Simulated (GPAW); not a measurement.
Runs of GPAW 26.7.0 on ZnS (Wurtzite-2H). The structure is hexagonal, space group P6_3mc (No. 186). Conventional cell: a = 3.811 Å, b = 3.811 Å, c = 6.234 Å, α = 90.00°, β = 90.00°, γ = 120.00°. Zn (site symmetry 3m) has 4 S at 2.31 to 2.40 Å as nearest neighbours. S (site symmetry 3m) is surrounded by 4 Zn at 2.31 to 2.40 Å. 

```tsv
task	level	potentials or basis	cell	band path	band points	optimizer	fmax	max steps	gap on the mesh (eV)	pressure (GPa)	largest force (eV/Å)
band structure	LDA	PAW data sets generated in the run's folder for this functional, pw	as given	GMKGALHA,LM,KH	100	-	-	-	1.99	-4.3	0.29
relaxation of cell and atoms	RPBE	the program's PAW data sets (release 1.2.1) made for this functional, pw	relaxed to 1 GPa	-	-	BFGS	0.02 eV/Å	40	(a)	0.9	0.01
band structure	PW91	PAW data sets generated in the run's folder for this functional, pw	as given	GMKGALHA,LM,KH	80	-	-	-	2.21	2.0	0.32
band structure	PBEsol	PAW data sets generated in the run's folder for this functional, pw	as given	GMKGALHA,LM,KH	100	-	-	-	2.10	(b)	0.31
band structure	revPBE	the program's PAW data sets (release 1.2.1) made for this functional, pw	as given	GMKGALHA,LM,KH	100	-	-	-	2.37	(c)	0.34
```

Alike in all rows: no spin polarisation; k mesh 6 × 6 × 3; cutoff (eV) 600; smearing fermi-dirac 0.05 eV.

Q: Estimate the missing entries.

A: (a) 2.14; (b) -1.3; (c) 4.5.

Caveats: the real-space grid changes only in steps as the cell moves (some runs).

Runs at the PBE level aren't shown here.

Wall-clock times with 4 atoms in the input: PW91 band structure, 2.1 min; LDA band structure, 2.5 min; PBEsol band structure, 2.5 min; revPBE band structure, 2.5 min; RPBE cell relaxation, 3 min. They ran on one thread of Arm Neoverse V2. Each time covers all that its run computed. The hosts were shared with other jobs, which can slow a run.
